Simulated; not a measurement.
# ScB2 under pressure

Method: DFT PBEsol, scalar-relativistic, plane waves, PAW. Settings: 420 eV cutoff, 15×15×12 k-mesh, Gaussian smearing of 0.10 eV, no spin polarisation.

The relaxed crystal:

```xyz
3
Lattice="3.1262 0.0000 0.0000 -1.5631 2.7074 0.0000 0.0000 0.0000 3.4836" Properties=species:S:1:pos:R:3 pbc="T T T"
Sc    0.0000    0.0000    0.0000
B     0.0000    1.8049    1.7418
B     1.5631    0.9025    1.7418
```

Cell and atoms are relaxed at each pressure within the symmetry of the start, at zero temperature, so transitions that lower the symmetry aren't seen. The k-mesh given is that at zero pressure and may differ at others.

(1) Give the structure at -2 GPa.

## Answers

(1)
```xyz
3
Lattice="3.1359 0.0000 0.0000 -1.5679 2.7157 0.0000 0.0000 0.0000 3.4981" Properties=species:S:1:pos:R:3 pbc="T T T"
Sc    0.0000    0.0000    0.0000
B     0.0000    1.8105    1.7490
B     1.5679    0.9052    1.7490
```
The structure is hexagonal, space group P6/mmm (No. 191). The conventional cell has a = 3.136 Å, b = 3.136 Å, c = 3.498 Å, α = 90.00°, β = 90.00°, γ = 120.00°. Sc (site symmetry 6/mmm) is surrounded by 12 B at 2.52 Å. B (site symmetry -6m2) has 3 B at 1.81 Å as nearest neighbours.

Run times: 7 of the runs behind this (inputs of 3 atoms) took 11 to 96 s of wall time each (median 15 s), on one thread of AMD EPYC 7571 (where recorded). Of these: PBEsol cell relaxation, 96 s. Some hosts were shared with other jobs. The program was a development build.
